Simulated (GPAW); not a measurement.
A run of GPAW 26.7.0 is set up as follows.

Contents of run.py:

```python
from ase import Atoms
from ase.filters import FrechetCellFilter
from ase.io import write
from ase.optimize import BFGS
from ase.units import GPa
from gpaw import GPAW, PW, setup_paths

setup_paths.insert(0, '.')

atoms = Atoms(['Ti', 'Na', 'O', 'O', 'O'],
              cell=[[3.902333, 0.0, 0.0],
                    [0.0, 3.902333, 0.0],
                    [0.0, 0.0, 3.902333]],
              scaled_positions=[[0.5, 0.5, 0.5],
                                [0.0, 0.0, 0.0],
                                [0.0, 0.5, 0.5],
                                [0.5, 0.0, 0.5],
                                [0.5, 0.5, 0.0]],
              pbc=True)

calc = GPAW(mode=PW(800),
            xc='PBEsol',
            kpts={'size': (6, 6, 6), 'gamma': True},
            occupations={'name': 'fermi-dirac', 'width': 0.05},
            nbands=34,
            convergence={'density': 1e-05, 'forces': 0.0001},
            maxiter=150,
            txt='gpaw.txt')
atoms.calc = calc
opt = BFGS(FrechetCellFilter(atoms, scalar_pressure=2 * GPa), trajectory='relax.traj', logfile='-')
done = opt.run(fmax=0.02, steps=60)
calc.write('gs.gpw')
write('result.traj', atoms)
print('Converged:', done)
print('Cell:', atoms.cell.cellpar().round(4))
print('Volume:', round(atoms.get_volume(), 4))
print(atoms.get_scaled_positions().round(5))
```

Potentials or basis: PAW data sets generated in the run's folder for this functional, pw.

Command:

```sh
$ gpaw-setup -f PBEsol Na O Ti
$ OMP_NUM_THREADS=1 python run.py
```

(1) Estimate the space group after relaxing (to 0.05 Å).

(2) What does it give for the band gap on the k mesh?

Answers

(1) Pm-3m (No. 221).

(2) none (metal or under the smearing width).

Caveat: the real-space grid changes only in steps as the cell moves; an odd number of electrons without spin polarisation forces a metal; a magnetic or distorted state may lie lower; semilocal functionals often make such compounds metallic where correlation or magnetic order opens a gap, which also shifts bond lengths.

Run time: the PBEsol cell relaxation behind this (5 atoms in its input) needed 59 s on one thread of AMD EPYC 9R45 (Zen 5). The host was shared with other jobs.
